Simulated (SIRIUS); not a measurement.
# BaO under changes of volume

One of the cells (20.797 Å³/atom); the others are scaled copies at fixed shape and fractional positions:

```
Ba O
1.0
     0.00000    2.75000    2.75000
     2.75000    0.00000    2.75000
     2.75000    2.75000    0.00000
Ba O
1 1
Cartesian
  0.0000 0.0000 0.0000
  2.7500 2.7500 2.7500
```

- Program: SIRIUS 7.12.0
- Functional: RPBE
- Potentials or basis: all-electron FP-LAPW
- Cutoff: 276 eV
- Basis: apw+lo standard
- k mesh: 8 × 8 × 8
- Occupations: fermi-dirac, width 0.05 eV
- Spin: no spin polarisation

| volume (Å³/atom) | energy over the lowest point (meV/atom) | gap on the mesh (eV) |
| --- | --- | --- |
| 19.549 | ? | ? |
| 19.965 | 63.27 | 1.95 |
| 20.381 | 41.64 | 2.03 |
| 20.797 | 25.02 | 2.10 |
| 21.213 | 12.75 | 2.17 |
| 21.629 | 4.58 | 2.23 |
| 22.045 | 0.00 | 2.29 |

Task: What does the run at 19.549 Å³/atom give?

Result: Energy over the lowest point 90.39 meV/atom; gap on the mesh 1.86 eV.

Worked out: A Birch-Murnaghan fit of order 3 (a polynomial in V^(-2/3)) to the other rows has its minimum at 22.43 Å³/atom, just outside them, with B0 = V·E''(V) = 62 GPa and B' = 4.4. It gives 90.35 meV/atom at 19.549 Å³/atom, against the run's 90.39. A straight line through the other rows of the gap, of slope 3.42 eV per unit of ln V (its deformation potential), extrapolates to 1.88 eV, against the run's 1.86.

Energies are extrapolated to zero smearing.

Caveats: spin-orbit coupling is left out, which moves the levels of the heavy elements.

A mesh can miss the band edges.

Run times: 7 timed runs behind this (RPBE equation of state; inputs of 2 atoms) took 1.8 to 2.1 min of wall time each (median 1.9 min), on one thread of Arm Neoverse V2. The hosts were shared with other jobs, which can slow a run.
